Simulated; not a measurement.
**One atom moved over a plane in TiSi**

Method: DFT PBEsol, scalar-relativistic, plane waves, PAW. Cutoff 420 eV, Γ-centred 18×18×12 k-points, Gaussian smearing of 0.15 eV. No spin polarisation. Energies are free energies at this smearing, counted from the undisturbed cell; pressure is positive in compression.

The starting cell (as given, not relaxed at this level; it stands at -4.3 GPa, and it needn't be the usual structure):

```yaml
crystal:
  lattice:
    - [1.81618, -2.11762, 0.00000]
    - [1.81618, 2.11762, 0.00000]
    - [0.00000, 0.00000, 3.80393]
  atoms:
    - { symbol: Ti, position: [0.50000, 0.50000, 0.00000] }
    - { symbol: Si, position: [0.00000, 0.00000, 0.50000] }
```

Atom 2 (Si) is moved by p along (0.000, 1.000, 0.000) and q along (0.000, 0.000, 1.000) (Å), all else fixed. Points are written (p, q).

p was sampled at -0.600, -0.300, 0.000, 0.300, 0.600 and q at -0.600, -0.300, 0.000, 0.300, 0.600.

Where on the computed points is the energy highest, and how high?

At (-0.600, -0.600), (-0.600, 0.600), (0.600, -0.600), (0.600, 0.600): 2.77 eV/cell.

Away from (0, 0), which computed point is lowest?

(-0.300, 0.000), (0.300, 0.000): 0.05 eV/cell.

The map, in eV/cell:

| p \ q | -0.600 | -0.300 | 0.000 | 0.300 | 0.600 |
| --- | --- | --- | --- | --- | --- |
| -0.600 | 2.77 | 0.89 | 0.34 | 0.89 | 2.77 |
| -0.300 | 1.83 | 0.46 | 0.05 | 0.46 | 1.83 |
| 0.000 | 1.59 | 0.36 | 0.00 | 0.36 | 1.59 |
| 0.300 | 1.83 | 0.46 | 0.05 | 0.46 | 1.83 |
| 0.600 | 2.77 | 0.89 | 0.34 | 0.89 | 2.77 |

Cost: 9 of the runs behind this (PBEsol single point; inputs of 2 atoms) took 7.9 to 74 s of wall time each (median 61 s), on one thread of Intel Xeon 6975P-C (Granite Rapids) or Intel Xeon at 2.5 GHz (Skylake/Cascade Lake). Launch command: `dft run input.yaml --threads 1 --pin off --max-ram 2560MiB --backend cpu --events-out ev --progress --plain --runs-dir out`. The hosts were shared with other jobs. The program was a development build.
